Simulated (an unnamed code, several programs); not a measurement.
SrHfO₃ (I4/mcm) from a database structure, relaxed with PBE in the unnamed code (plane waves, PAW): the symmetry is I4/mcm (No. 140, tetragonal); conventional cell a = 5.788 Å, c = 8.350 Å, 13.99 Å³ an atom. Sr has 8 O at 2.63–2.89 Å; Hf has 6 O at 2.09 Å; O has 2 Hf at 2.09 Å and 2 Sr at 2.63 Å; O has 2 Hf at 2.09 Å and 4 Sr at 2.89 Å. The cell was then scaled with its shape and fractional coordinates held, which makes it stiffer than a relaxed compression. No spin polarisation and no zero-point or thermal motion.

```tsv
V (Å³/atom)	E (meV/atom)
13.149	28.46
13.988	0.00
14.408	6.00
14.827	22.85
```

(1) Pass a cubic E = c₀ + c₁u + c₂u² + c₃u³, with u = V − 14.093 Å³, through these points.

(2) Where is the minimum, and what bulk modulus follows?

(3) Predict the energy and the pressure at the withheld volume, 13.569 Å³.

## Answers

(1) c₀ = 0.37, c₁ = +7.263, c₂ = 35.059, c₃ = -4.4012 (meV and Å³).

(2) dE/du = 0 at u = -0.102, so V₀ = 13.99 Å³. B = V₀ d²E/dV² = 13.99 × (2c₂ + 6c₃u) = 13.99 × 72.803 = 1019 meV/Å³, and 1 meV/Å³ is 0.16022 GPa: 163 GPa. A third-order Birch-Murnaghan fit to all five points gives 13.99 Å³ and 162 GPa.

(3) With u = -0.524: E ≈ 6.82 meV and P = −dE/dV ≈ +5.30 GPa. The run gives 6.75 meV and, from its stress, +5.28 GPa.

Timing: 5 of the runs behind this (PBE single point; inputs of 10 atoms) needed 8 to 8.7 s of wall time each (median 8.1 s), on 2 threads of Arm Neoverse V2. Launch command: `dft run input.yaml --threads 2 --pin off --max-ram 3686MiB --backend cpu --events-out ev --progress --plain --runs-dir out`. The hosts were shared, so the times are rough. The unnamed code was a development build.
